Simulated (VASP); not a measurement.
H4BrN:

```
H Br N
1.0
     4.00010    0.00000    0.00000
     0.00000    4.00010    0.00000
     0.00000    0.00000    4.00010
H Br N
4 1 1
Cartesian
  0.5969 0.5969 3.4032
  0.5969 3.4032 0.5969
  3.4032 0.5969 0.5969
  3.4032 3.4032 3.4032
  2.0000 2.0000 2.0000
  0.0000 0.0000 0.0000
```

The cell comes from a database or a generator and needn't be the stable form of this composition.

- Program: VASP 6.6.1
- Task: relaxation of cell and atoms
- Functional: PBE
- Potentials or basis: VASP PAW PBE potentials, release 64 (H, Br, N)
- Cutoff: 600 eV
- k mesh: 6 × 6 × 6
- Occupations: gaussian, width 0.02 eV
- Spin: no spin polarisation

At the start: pressure 2.0 GPa; volume 10.67 Å³/atom.

Problem. How do energy, volume and symmetry change on relaxing?

Solution. Over 7 steps the energy falls by 2.5 meV/atom and the volume is 11.24 Å³/atom (+5.4 %); space group P-43m (No. 215, to 0.05 Å).

Step by step:
| step | energy change (eV) | largest force (eV/Å) | pressure (GPa) | volume (Å³) |
| --- | --- | --- | --- | --- |
| 1 | 0.0000 | 0.2724 | 2.05 | 64.00 |
| 2 | -0.0002 | 0.4241 | -0.81 | 65.28 |
| 3 | -0.0075 | 0.0870 | 0.56 | 64.64 |
| 4 | -0.0098 | 0.0739 | 0.47 | 65.06 |
| 5 | -0.0141 | 0.0325 | 0.20 | 66.35 |
| 6 | -0.0129 | 0.0578 | -0.21 | 68.97 |
| 7 | -0.0152 | 0.0084 | 0.01 | 67.44 |

Final structure:
```yaml
crystal:
  lattice:
    - [4.07045, 0.00000, 0.00000]
    - [0.00000, 4.07045, 0.00000]
    - [0.00000, 0.00000, 4.07045]
  atoms:
    - { symbol: H, position: [0.14763, 0.14763, 0.85237] }
    - { symbol: H, position: [0.14763, 0.85237, 0.14763] }
    - { symbol: H, position: [0.85237, 0.14763, 0.14763] }
    - { symbol: H, position: [0.85237, 0.85237, 0.85237] }
    - { symbol: Br, position: [0.50000, 0.50000, 0.50000] }
    - { symbol: N, position: [0.00000, 0.00000, 0.00000] }
```

Run time: the PBE cell relaxation behind this (6 atoms in its input) took 53 s of wall time on one MPI rank of Intel Xeon Platinum 8488C (Sapphire Rapids). The command was `mpirun -np 1 vasp_std > vasp.out`. The host was shared with other jobs.
